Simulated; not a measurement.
**CaC2: strain energy, fitted**

CaC2, Immm, a = 3.778 Å, b = 4.871 Å, c = 5.330 Å. The structure is a Materials Project entry; whether it is the stable form wasn't checked. The program: r2SCAN, PAW, 500 eV, Γ-centred 6×6×4 mesh on 6 atoms, Gaussian smearing 0.02 eV; no spin polarisation. Series: biaxial strain in the a-b plane, c and atoms relaxed; x is the strain in per cent. y is the free energy over the unstrained cell, V0 = 16.348 Å³/atom.

| x (%) | y (meV/atom) |
| --- | --- |
| -4.5 | ? |
| -3.0 | 18.06 |
| -1.5 | 4.26 |
| 0.0 | 0.00 |
| 1.5 | 3.76 |
| 3.0 | 14.20 |
| 4.5 | 30.14 |

Q: Fit y = c2 x² + c3 x³ to the other rows, turn c2 into a modulus, and predict the missing energy.

A: Least squares on the rows shown. y = 1.7966 x² − 0.068942 x³. In eV per unit strain² c2 is 17.97; M is the biaxial modulus (E = M V0 ε²): 17.97 × 160.2 / (16.348) = 176 GPa. At x = -4.5 the fit asked for gives 42.66 meV/atom. The run gave 43.14 meV/atom, so the fit is 0.48 meV/atom too low, 1.1 % of the span of the series, against an rms of 0.06 meV/atom on the fitted rows. The row lies outside the fitted range. With a term in x⁴ added, a fit to the same known rows predicts 43.17 meV/atom, so most of the miss is curvature that the known rows already hold.

Cost: 14 of the runs behind this (inputs of 6 atoms) needed 13 to 73 s of wall time each (median 37 s), on one thread (processor not recorded). For example: r2SCAN single point, 13 s; r2SCAN cell relaxation (6 runs), 56 to 73 s each. This isn't a like-for-like benchmark. The program was a development build.
